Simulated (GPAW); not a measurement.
Nb:

```
Nb
1.0
    -1.66395    1.66395    1.66395
     1.66395   -1.66395    1.66395
     1.66395    1.66395   -1.66395
Nb
1
Cartesian
  0.0000 0.0000 0.0000
```

* Program: GPAW 26.7.0
* Task: relaxation of cell and atoms
* Functional: LDA
* Potentials or basis: the program's PAW data sets (release 1.2.1) made for this functional
* Cutoff: 600 eV
* Basis: pw
* k mesh: 11 × 11 × 11
* Occupations: fermi-dirac, width 0.05 eV
* Spin: no spin polarisation

At the start: pressure -12.4 GPa; volume 18.43 Å³/atom.

How do energy, volume and symmetry change on relaxing?

Over 3 steps the energy falls by 53.7 meV/atom and the volume is 17.08 Å³/atom (-7.3 %); space group Im-3m (No. 229, to 0.05 Å).

Step by step:
```tsv
step	energy change (eV)	largest force (eV/Å)	pressure (GPa)	volume (Å³)
1	0.0000	0.0000	-12.43	18.43
2	-0.0518	0.0000	-2.59	17.33
3	-0.0537	0.0000	0.11	17.08
```

Final structure:
```
Nb
1.0
    -1.62221    1.62221    1.62221
     1.62221   -1.62221    1.62221
     1.62221    1.62221   -1.62221
Nb
1
Direct
  0.00000 0.00000 0.00000
```

Caveat: the real-space grid changes only in steps as the cell moves.

The LDA cell relaxation behind this took 23 s on one thread of Intel Xeon Platinum 8488C (Sapphire Rapids). The host was shared, so the time is rough.
